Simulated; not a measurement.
A plane-wave DFT run (scalar-relativistic PAW potentials unless the input names others): input and command.

```yaml
crystal:
  lattice:
    - [3.1621953972, 0.0, 0.0]
    - [0.0, 3.1621953972, 0.0]
    - [0.0, 0.0, 3.1621953972]
  atoms:
    - { symbol: C, position: [0.0, 0.0, 0.0] }
    - { symbol: Se, position: [0.5, 0.5, 0.5] }
basis:
  ecutwfc: 500
kpoints:
  mp_grid: { grid: [14, 14, 14] }
hamiltonian:
  xc: r2scan
  pseudopotentials: { kind: nc }
scf:
  occupations: { method: gaussian, width: 0.1 }
  max_iter: 80
output:
  forces: true
  eigenvalues: true
  stress: true
magnetization:
  spin_polarized: true
  spin_orbit: true
```

```bash
dft run input.yaml --threads 1 --pin off --max-ram 2560MiB --backend cpu --events-out ev --progress --plain --runs-dir out
```

Question: Will this input run?

Answer: The program refuses it, because of spin-orbit coupling on scalar files and without noncollinear: true (magnetization: not typed → {"spin_polarized": true, "spin_orbit": true}; hamiltonian.pseudopotentials: not typed → {"kind": "nc"}). Without those keys it is accepted.

Abridged log:
```
Error: 2 input errors — fix all and re-run
  1. inconsistent input (magnetization.spin_orbit, magnetization.noncollinear): true requires noncollinear: true — spin–orbit coupling acts on 2-spinor wavefunctions; set both flags
  2. inconsistent input (magnetization.spin_orbit, hamiltonian.pseudopotentials.kind): true requires a fully-relativistic hamiltonian.pseudopotentials.kind (nc_fr or paw_fr), or kind: all_electron without datasets and paw, which then solves Dirac's equation on LAPW. paw_fr resolves this project's PAW files (source: dft) by j as it reads them
```